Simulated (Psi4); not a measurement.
**C5H6 (cyclopentadiene): a chain of runs**

Aim: a structure relaxation (singlet C5H6, PBE0/def2-SVPD), then a single-point energy (doublet [C5H6]+, UPBE0/def2-SVPD), then a geometry optimisation (doublet [C5H6]+, UPBE0/def2-SVPD), then a single-point energy (doublet [C5H6]−, UPBE0/def2-SVPD), then a geometry optimisation (doublet [C5H6]−, UPBE0/def2-SVPD) of C5H6. 

The results are computed with Psi4 1.11.

**What was measured.**

From NIST CCCBDB, for the gas: dipole moment 0.42 D.

How close the calculation comes is told below.

## Step 1: Starting point

The species is C5H6 (11 atoms), meant as a singlet with charge 0. SMILES: `C1=CCC=C1`. The coordinates come from a PBE0-D4/def2-TZVP relaxation. The run starts from this shape.

Bond lengths: C1–C2 1.342 Å, C2–C3 1.493 Å, C3–C4 1.493 Å, C1–C5 1.460 Å, C4–C5 1.342 Å, C1–H6 1.082 Å, C2–H7 1.081 Å, C3–H8 1.098 Å, C3–H9 1.098 Å, C4–H10 1.081 Å, C5–H11 1.082 Å. Some angles: C1–C2–C3 109.1°, C2–C1–C5 109.2°, C2–C3–C4 103.4°, C3–C4–C5 109.1°, C1–C5–C4 109.2°, C1–C2–H7 126.8°, C3–C2–H7 124.1°, C2–C1–H6 126.1°, C5–C1–H6 124.7°, C2–C3–H8 112.0°.

## Step 2: A structure relaxation at PBE0/def2-SVPD (density fitting) (run 1)

c5h6.inp

```
memory 1.6 GB

molecule mol {
  C     -1.190900     0.435600    -0.253200
  C     -0.728000     0.015400     0.934400
  C      0.696000    -0.404800     0.781800
  C      0.975900    -0.162000    -0.664000
  C     -0.129400     0.325400    -1.248800
  H     -2.189500     0.800700    -0.455900
  H     -1.275300    -0.023600     1.866100
  H      0.845500    -1.456900     1.058000
  H      1.366100     0.173100     1.432000
  H      1.927600    -0.357200    -1.138600
  H     -0.232600     0.597500    -2.291400
  units angstrom
  symmetry c1
}

set {
  basis def2-SVPD
}

energy_value, wavefunction = optimize("pbe0", return_wfn=True)
print_variables()
```

The run is started by

```bash
$ psi4 -n 1 c5h6.inp c5h6.out
```

c5h6.out:

```text
[...]
  Running in c1 symmetry.
[...]
  Nuclear repulsion =  157.413912324004343
[...]
  Multiplicity = 1
[...]
  Nalpha       = 18
  Nbeta        = 18
[...]
    Number of basis functions: 148
[...]
   @DF-RKS iter   1:  -193.40358757241469    3.81459e-02   5.12011e-03 ADIIS/DIIS
[...]
   @DF-RKS iter   6:  -193.73530090649680   -1.62288e-11   6.32965e-09 DIIS
[...]
  @DF-RKS Final Energy:  -193.73530090649680
   => Energetics <=
    Nuclear Repulsion Energy =            156.6729151870369208
    One-Electron Energy =                -569.7035229793499411
    Two-Electron Energy =                 241.3468771876342487
    DFT Exchange-Correlation Energy =     -22.0515703018180069
    Empirical Dispersion Energy =           0.0000000000000000
    VV10 Nonlocal Energy =                  0.0000000000000000
    Total Energy =                       -193.7353009064968035
[...]
 Multipole Moments:
 ------------------------------------------------------------------------------------
     Multipole            Electronic (a.u.)      Nuclear  (a.u.)        Total (a.u.)
 ------------------------------------------------------------------------------------
 L = 1.  Multiply by 2.5417464519 to convert [e a0] to [Debye]
 Dipole X            :         -0.6413424            0.7652795            0.1239372
 Dipole Y            :          0.3707489           -0.4421719           -0.0714230
 Dipole Z            :         -0.7248411            0.8648873            0.1400461
 Magnitude           :                                                    0.2001864
[...]
  -Total Gradient:
     Atom            X                  Y                   Z
    ------   -----------------  -----------------  -----------------
       1        0.000059550007     0.000079812417     0.000067362063
       2       -0.000057362654    -0.000120309574    -0.000087129359
       3        0.000038057462     0.000129322496     0.000029333489
       4       -0.000066090851    -0.000025497067    -0.000026919383
       5        0.000027245751    -0.000071441544     0.000017676409
       6       -0.000007304213     0.000017101995    -0.000014382567
       7        0.000000511570    -0.000017335631     0.000019532414
       8       -0.000028165475    -0.000019676264    -0.000013922554
       9        0.000026234734     0.000024502965     0.000010614345
      10        0.000020767019    -0.000006855558     0.000005082305
      11       -0.000016432046     0.000012236889    -0.000011150510
[...]
```

Standard output:

```text
Optimizer: Optimization complete!
```

Run time: 60 s. Hardware: 1 thread of AMD EPYC 7R43 (Zen 3), shared host; peak memory 1.3 GiB.

The path in brief:

```csv
step,energy from the first frame kept (eV),largest force (eV/Å)
0,0.0000,0.3117
1,-0.0119,0.0606
2,-0.0121,0.0137
3,-0.0121,0.0082
```

After the run. Bond lengths: C1–C2 1.351 Å, C2–C3 1.496 Å, C3–C4 1.496 Å, C1–C5 1.464 Å, C4–C5 1.351 Å, C1–H6 1.090 Å, C2–H7 1.090 Å, C3–H8 1.105 Å, C3–H9 1.105 Å, C4–H10 1.090 Å, C5–H11 1.090 Å. Some angles: C1–C2–C3 109.0°, C2–C1–C5 109.2°, C2–C3–C4 103.6°, C3–C4–C5 109.0°, C1–C5–C4 109.2°, C1–C2–H7 126.7°, C3–C2–H7 124.3°, C2–C1–H6 126.0°, C5–C1–H6 124.8°, C2–C3–H8 112.0°.

## Step 3: The doublet cation: the energy at UPBE0/def2-SVPD (density fitting) (run 2)

c5h6.dat

```
memory 1.6 GB

molecule molecule1 {
  1 2
  C
  C 1 r2
  C 2 r3 1 a3
  C 3 r4 2 a4 1 d4
  C 4 r5 3 a5 2 d5
  H 1 r6 2 a6 3 d6
  H 2 r7 1 a7 6 d7
  H 3 r8 2 a8 7 d8
  H 3 r9 8 a9 2 d9
  H 4 r10 5 a10 1 d10
  H 5 r11 4 a11 10 d11

  r2 = 1.35071
  r3 = 1.496129
  a3 = 109.02619
  r4 = 1.49613
  a4 = 103.5923
  d4 = -0.08164
  r5 = 1.35071
  a5 = 109.02636
  d5 = 0.05042
  r6 = 1.09045
  a6 = 126.04987
  d6 = -179.96206
  r7 = 1.089647
  a7 = 126.69639
  d7 = -0.01866
  r8 = 1.105138
  a8 = 111.96122
  d8 = 59.1494
  r9 = 1.10516
  a9 = 105.55997
  d9 = 122.08142
  r10 = 1.089648
  a10 = 126.6954
  d10 = -179.98496
  r11 = 1.09045
  a11 = 126.05151
  d11 = 0.00014
  units angstrom
  symmetry c1
}

set globals {
  reference uks
}

E, wfn = energy("pbe0/def2-SVPD", return_wfn=True)
```

The run is started by

```bash
$ psi4 c5h6.dat c5h6.out -n 1
```

c5h6.out:

```text
[...]
  Running in c1 symmetry.
[...]
  Nuclear repulsion =  156.672902210187488
[...]
  Multiplicity = 2
[...]
  Nalpha       = 18
  Nbeta        = 17
[...]
    Number of basis functions: 148
[...]
   @DF-UKS iter   1:  -193.26770159307813    1.25086e-01   3.62506e-03 ADIIS/DIIS
[...]
   @DF-UKS iter   9:  -193.42521626576652   -8.97807e-08   3.24197e-07 DIIS
[...]
   @S^2 Observed:                7.656186794E-01
[...]
    Orbital Energies [Eh]
    ---------------------
    Alpha Occupied:
       1A    -10.509271     2A    -10.509228     3A    -10.490511
       4A    -10.490237     5A    -10.465585     6A     -1.140566
       7A     -0.986191     8A     -0.955522     9A     -0.805081
      10A     -0.783442    11A     -0.767460    12A     -0.687026
      13A     -0.655147    14A     -0.634256    15A     -0.615013
      16A     -0.606362    17A     -0.560226    18A     -0.509843
    Alpha Virtual:
      19A     -0.274241    20A     -0.173157    21A     -0.127673
      22A     -0.094191    23A     -0.093911    24A     -0.083769
      25A     -0.071585    26A     -0.071211    27A     -0.059114
[...]
  @DF-UKS Final Energy:  -193.42521626576652
   => Energetics <=
    Nuclear Repulsion Energy =            156.6729022101874875
    One-Electron Energy =                -560.8922945457479727
    Two-Electron Energy =                 232.6239735037420360
    DFT Exchange-Correlation Energy =     -21.8297974339480625
    Empirical Dispersion Energy =           0.0000000000000000
    VV10 Nonlocal Energy =                  0.0000000000000000
    Total Energy =                       -193.4252162657665224
[...]
 Multipole Moments:
 ------------------------------------------------------------------------------------
     Multipole            Electronic (a.u.)      Nuclear  (a.u.)        Total (a.u.)
 ------------------------------------------------------------------------------------
 L = 1.  Multiply by 2.5417464519 to convert [e a0] to [Debye]
 Dipole X            :         -0.0010760            0.0012736            0.0001976
 Dipole Y            :          0.3659642           -0.4062147           -0.0402504
 Dipole Z            :         -1.0522386            1.1679844            0.1157458
 Magnitude           :                                                    0.1225448
[...]
```

It took 24 s on 1 thread of AMD EPYC 7R43 (Zen 3), shared host; peak memory 1.2 GiB.

## Step 4: The doublet cation: a structure relaxation at UPBE0/def2-SVPD (density fitting) (run 3)

c5h6.dat

```
memory 1.6 GB

molecule system {
  1 2
  C     -2.25936222     0.82806665    -0.48235826
  C     -1.37816781     0.02639947     1.77505943
  C      1.31980173    -0.76658063     1.48244668
  C      1.85344905    -0.30939352    -1.25610851
  C     -0.24775443     0.61777982    -2.36984317
  H     -4.16106921     1.52380901    -0.86411318
  H     -2.42290101    -0.04752850     3.54793812
  H      1.60783568    -2.76632283     2.01114103
  H      2.59525537     0.32956446     2.72071429
  H      3.66487437    -0.68023715    -2.16233802
  H     -0.44033264     1.13509423    -4.35518566
  units bohr
  symmetry c1
}

set basis def2-SVPD
set reference uks
set geom_maxiter 50

e_tot, wfn = opt('pbe0', return_wfn=True)
```

The run is started by

```bash
$ psi4 c5h6.dat c5h6.out -n 1
```

c5h6.out:

```text
[...]
  Running in c1 symmetry.
[...]
  Nuclear repulsion =  156.672930416109239
[...]
  Multiplicity = 2
[...]
  Nalpha       = 18
  Nbeta        = 17
[...]
    Number of basis functions: 148
[...]
   @DF-UKS iter   1:  -193.26770138196451    1.25088e-01   3.62506e-03 DIIS/ADIIS
[...]
   @DF-UKS iter   6:  -193.43209712727020   -2.95302e-11   9.88992e-09 DIIS
[...]
   @S^2 Observed:                7.693879019E-01
[...]
  @DF-UKS Final Energy:  -193.43209712727020
   => Energetics <=
    Nuclear Repulsion Energy =            156.1848940418164489
    One-Electron Energy =                -559.9649152422576890
    Two-Electron Energy =                 232.1609160103947147
    DFT Exchange-Correlation Energy =     -21.8129919372236749
    Empirical Dispersion Energy =           0.0000000000000000
    VV10 Nonlocal Energy =                  0.0000000000000000
    Total Energy =                       -193.4320971272701968
[...]
 Multipole Moments:
 ------------------------------------------------------------------------------------
     Multipole            Electronic (a.u.)      Nuclear  (a.u.)        Total (a.u.)
 ------------------------------------------------------------------------------------
 L = 1.  Multiply by 2.5417464519 to convert [e a0] to [Debye]
 Dipole X            :         -0.6664952            0.7807622            0.1142670
 Dipole Y            :          0.3857920           -0.4519277           -0.0661357
 Dipole Z            :         -0.7533033            0.8824523            0.1291490
 Magnitude           :                                                    0.1846899
[...]
  -Total Gradient:
     Atom            X                  Y                   Z
    ------   -----------------  -----------------  -----------------
       1       -0.000034091992    -0.000002538754     0.000017145757
       2       -0.000032360653     0.000016390174     0.000059299132
       3        0.000009873424    -0.000022411334     0.000013018090
       4        0.000058290049    -0.000006533975    -0.000032673738
       5        0.000021983991     0.000002325435    -0.000029989746
       6       -0.000003399303     0.000004107258    -0.000011763578
       7        0.000022883890    -0.000008677885    -0.000011588307
       8       -0.000015935838    -0.000017393102    -0.000017173529
       9       -0.000004528831     0.000032905438    -0.000006361467
      10       -0.000012928381    -0.000002410571     0.000023336729
      11       -0.000011003921     0.000004945837    -0.000004625917
[...]
```

On the terminal:

```text
Optimizer: Optimization complete!
```

Wall time 2.5 min (1 thread of AMD EPYC 7R43 (Zen 3), shared host); peak memory 1.3 GiB.

The path in brief:

```csv
step,energy from the first frame kept (eV),largest force (eV/Å)
0,0.0000,3.3570
1,-0.1745,0.6384
2,-0.1866,0.1383
3,-0.1872,0.0167
4,-0.1872,0.0036
```

After the run. Bond lengths: C1–C2 1.401 Å, C2–C3 1.484 Å, C3–C4 1.484 Å, C1–C5 1.406 Å, C4–C5 1.401 Å, C1–H6 1.091 Å, C2–H7 1.092 Å, C3–H8 1.107 Å, C3–H9 1.107 Å, C4–H10 1.092 Å, C5–H11 1.091 Å. Some angles: C1–C2–C3 109.8°, C2–C1–C5 108.9°, C2–C3–C4 102.5°, C3–C4–C5 109.8°, C1–C5–C4 108.9°, C1–C2–H7 125.5°, C3–C2–H7 124.7°, C2–C1–H6 125.4°, C5–C1–H6 125.7°, C2–C3–H8 112.6°.

## Step 5: The doublet anion: a single-point energy at UPBE0/def2-SVPD (density fitting) (run 4)

job.dat

```
memory 1.6 GB

molecule {
  -1 2
  C
  C 1 R2
  C 2 R3 1 A3
  C 3 R4 2 A4 1 D4
  C 4 R5 3 A5 2 D5
  H 1 R6 2 A6 3 D6
  H 2 R7 1 A7 6 D7
  H 3 R8 2 A8 7 D8
  H 3 R9 8 A9 2 D9
  H 4 R10 5 A10 1 D10
  H 5 R11 4 A11 10 D11

  R2 = 1.35071
  R3 = 1.496129
  A3 = 109.02619
  R4 = 1.49613
  A4 = 103.5923
  D4 = -0.08164
  R5 = 1.35071
  A5 = 109.02636
  D5 = 0.05042
  R6 = 1.09045
  A6 = 126.04987
  D6 = -179.96206
  R7 = 1.089647
  A7 = 126.69639
  D7 = -0.01866
  R8 = 1.105138
  A8 = 111.96122
  D8 = 59.1494
  R9 = 1.10516
  A9 = 105.55997
  D9 = 122.08142
  R10 = 1.089648
  A10 = 126.6954
  D10 = -179.98496
  R11 = 1.09045
  A11 = 126.05151
  D11 = 0.00014
  symmetry c1
}

set {
  basis     def2-SVPD
  reference uks
}

result = energy('pbe0')
```

The run is started by

```bash
$ psi4 -i job.dat -o job.out -n 1
```

job.out:

```text
[...]
  Running in c1 symmetry.
[...]
  Nuclear repulsion =  156.672902210187488
[...]
  Multiplicity = 2
[...]
  Nalpha       = 19
  Nbeta        = 18
[...]
    Number of basis functions: 148
[...]
   @DF-UKS iter   1:  -193.11338688519763    2.79401e-01   6.54858e-03 ADIIS/DIIS
[...]
   @DF-UKS iter  10:  -193.68567920975050   -1.06218e-07   2.59376e-07 DIIS
[...]
   @S^2 Observed:                7.614271210E-01
[...]
    Orbital Energies [Eh]
    ---------------------
    Alpha Occupied:
       1A    -10.030256     2A    -10.005191     3A    -10.004905
       4A     -9.991885     5A     -9.991857     6A     -0.653731
       7A     -0.500510     8A     -0.498048     9A     -0.348273
      10A     -0.326705    11A     -0.313462    12A     -0.241515
      13A     -0.190722    14A     -0.168792    15A     -0.156564
      16A     -0.155652    17A     -0.107119    18A     -0.028412
      19A      0.119064
    Alpha Virtual:
      20A      0.197126    21A      0.208181    22A      0.210318
      23A      0.231986    24A      0.233931    25A      0.262477
[...]
  @DF-UKS Final Energy:  -193.68567920975050
   => Energetics <=
    Nuclear Repulsion Energy =            156.6729022101874875
    One-Electron Energy =                -577.6366551534439395
    Two-Electron Energy =                 249.5448641692064484
    DFT Exchange-Correlation Energy =     -22.2667904357005142
    Empirical Dispersion Energy =           0.0000000000000000
    VV10 Nonlocal Energy =                  0.0000000000000000
    Total Energy =                       -193.6856792097505036
[...]
 Multipole Moments:
 ------------------------------------------------------------------------------------
     Multipole            Electronic (a.u.)      Nuclear  (a.u.)        Total (a.u.)
 ------------------------------------------------------------------------------------
 L = 1.  Multiply by 2.5417464519 to convert [e a0] to [Debye]
 Dipole X            :         -0.0013102            0.0012736           -0.0000366
 Dipole Y            :          0.3576655           -0.4062147           -0.0485491
 Dipole Z            :         -1.0283786            1.1679844            0.1396058
 Magnitude           :                                                    0.1478067
[...]
```

It took 28 s on 1 thread of AMD EPYC 7R43 (Zen 3), shared host; peak memory 1.2 GiB.

## Step 6: The doublet anion: a structure relaxation at UPBE0/def2-SVPD (density fitting) (run 5)

calc.inp

```
memory 1600 mb

molecule {
  -1 2
  C
  C 1 r2
  C 2 r3 1 a3
  C 3 r4 2 a4 1 d4
  C 4 r5 3 a5 2 d5
  H 1 r6 2 a6 3 d6
  H 2 r7 1 a7 6 d7
  H 3 r8 2 a8 7 d8
  H 3 r9 8 a9 2 d9
  H 4 r10 5 a10 1 d10
  H 5 r11 4 a11 10 d11

  r2 = 1.35071
  r3 = 1.496129
  a3 = 109.02619
  r4 = 1.49613
  a4 = 103.5923
  d4 = -0.08164
  r5 = 1.35071
  a5 = 109.02636
  d5 = 0.05042
  r6 = 1.09045
  a6 = 126.04987
  d6 = -179.96206
  r7 = 1.089647
  a7 = 126.69639
  d7 = -0.01866
  r8 = 1.105138
  a8 = 111.96122
  d8 = 59.1494
  r9 = 1.10516
  a9 = 105.55997
  d9 = 122.08142
  r10 = 1.089648
  a10 = 126.6954
  d10 = -179.98496
  r11 = 1.09045
  a11 = 126.05151
  d11 = 0.00014
  units angstrom
  symmetry c1
}

set {
  reference uks
  geom_maxiter 50
}

E, wfn = opt("pbe0/def2-SVPD", return_wfn=True)
```

The run is started by

```bash
$ psi4 calc.inp calc.out -n 1
```

calc.out:

```text
[...]
  Running in c1 symmetry.
[...]
  Nuclear repulsion =  156.672902210187488
[...]
  Multiplicity = 2
[...]
  Nalpha       = 19
  Nbeta        = 18
[...]
    Number of basis functions: 148
[...]
   @DF-UKS iter   1:  -193.11338688519763    2.79401e-01   6.54858e-03 DIIS/ADIIS
[...]
   @DF-UKS iter   8:  -193.69327625025451   -6.25278e-13   5.45863e-09 DIIS
[...]
   @S^2 Observed:                7.648894466E-01
[...]
  @DF-UKS Final Energy:  -193.69327625025451
   => Energetics <=
    Nuclear Repulsion Energy =            154.7170295817904844
    One-Electron Energy =                -573.7454968323227149
    Two-Electron Energy =                 247.5463701058801007
    DFT Exchange-Correlation Energy =     -22.2111791056023833
    Empirical Dispersion Energy =           0.0000000000000000
    VV10 Nonlocal Energy =                  0.0000000000000000
    Total Energy =                       -193.6932762502545131
[...]
 Multipole Moments:
 ------------------------------------------------------------------------------------
     Multipole            Electronic (a.u.)      Nuclear  (a.u.)        Total (a.u.)
 ------------------------------------------------------------------------------------
 L = 1.  Multiply by 2.5417464519 to convert [e a0] to [Debye]
 Dipole X            :         -0.0008645            0.0012667            0.0004022
 Dipole Y            :          0.4157113           -0.4384148           -0.0227035
 Dipole Z            :         -1.1681839            1.2319849            0.0638010
 Magnitude           :                                                    0.0677213
[...]
  -Total Gradient:
     Atom            X                  Y                   Z
    ------   -----------------  -----------------  -----------------
       1       -0.000080944935     0.000033481066     0.000000921364
       2        0.000044782118    -0.000016786055     0.000001102433
       3       -0.000000133715     0.000011667690    -0.000032743044
       4       -0.000040569230     0.000012348924     0.000011358056
       5        0.000078393512    -0.000026587422    -0.000020365024
       6       -0.000012563507     0.000003938296     0.000006362777
       7        0.000008935107     0.000003944976     0.000005195827
       8       -0.000002720611    -0.000002673158     0.000012413626
       9        0.000002218160    -0.000005658020     0.000010979505
      10       -0.000010872997    -0.000006313190     0.000001536110
      11        0.000013503611    -0.000007086829     0.000002461815
[...]
```

The script printed:

```text
Optimizer: Optimization complete!
```

Run time: 3.2 min. Hardware: 1 thread of AMD EPYC 7R43 (Zen 3), shared host; peak memory 1.3 GiB.

The path in brief:

```csv
step,energy from the first frame kept (eV),largest force (eV/Å)
0,0.0000,3.2265
1,-0.1978,0.5500
2,-0.2062,0.1302
3,-0.2067,0.0208
4,-0.2067,0.0071
5,-0.2067,0.0045
```

After the run. Bond lengths: C1–C2 1.405 Å, C2–C3 1.511 Å, C3–C4 1.511 Å, C1–C5 1.417 Å, C4–C5 1.405 Å, C1–H6 1.094 Å, C2–H7 1.093 Å, C3–H8 1.127 Å, C3–H9 1.127 Å, C4–H10 1.093 Å, C5–H11 1.094 Å. Some angles: C1–C2–C3 109.1°, C2–C1–C5 109.6°, C2–C3–C4 102.6°, C3–C4–C5 109.1°, C1–C5–C4 109.6°, C1–C2–H7 126.5°, C3–C2–H7 124.4°, C2–C1–H6 125.6°, C5–C1–H6 124.9°, C2–C3–H8 113.0°.

## Step 7: Results

| quantity | value |
| --- | --- |
| run 1, PBE0/def2-SVPD: total energy at the end | -193.73530 Eh |
| run 1, PBE0/def2-SVPD: dipole moment | 0.51 D |
| run 1, PBE0/def2-SVPD: HOMO energy | -6.36 eV |
| run 1, PBE0/def2-SVPD: LUMO energy | -0.56 eV |
| run 1, PBE0/def2-SVPD: HOMO–LUMO gap | 5.80 eV |
| doublet cation, run 2: total energy | -193.42522 Eh |
| doublet cation, run 2: HOMO energy (highest over α and β) | -13.87 eV |
| doublet cation, run 2: LUMO energy (lowest over α and β) | -10.51 eV |
| doublet cation, run 2: ⟨S²⟩ | 0.766 |
| doublet cation, run 3: total energy at the end | -193.43210 Eh |
| doublet cation, run 3: HOMO energy (highest over α and β) | -13.52 eV |
| doublet cation, run 3: LUMO energy (lowest over α and β) | -10.11 eV |
| doublet cation, run 3: ⟨S²⟩ | 0.769 |
| doublet anion, run 4: total energy | -193.68568 Eh |
| doublet anion, run 4: HOMO energy (highest over α and β) | 3.24 eV |
| doublet anion, run 4: LUMO energy (lowest over α and β) | 5.36 eV |
| doublet anion, run 4: ⟨S²⟩ | 0.761 |
| doublet anion, run 5: total energy at the end | -193.69328 Eh |
| doublet anion, run 5: HOMO energy (highest over α and β) | 2.82 eV |
| doublet anion, run 5: LUMO energy (lowest over α and β) | 5.34 eV |
| doublet anion, run 5: ⟨S²⟩ | 0.765 |
| adiabatic electron affinity (to the doublet anion, no zero-point term) | -1.144 eV |
| adiabatic ionisation energy (to the doublet cation, no zero-point term) | 8.251 eV |

In words: The adiabatic electron affinity (to the doublet anion, no zero-point term) is −1.14 eV (−110 kJ/mol). A negative value puts this state of the anion above the relaxed parent: the electron is not bound at this level, and such a value depends on the basis. The adiabatic ionisation energy (to the doublet cation, no zero-point term) is 8.25 eV (796 kJ/mol). The optimisation (run 1, PBE0/def2-SVPD) took 4 steps and changed the energy by -0.012 eV. At PBE0/def2-SVPD: Experiment gives 0.42 D for the dipole moment (NIST CCCBDB), so the computed value is 0.09 D (21 %) too high. The optimisation (doublet cation, run 3) took 5 steps and changed the energy by -0.187 eV.
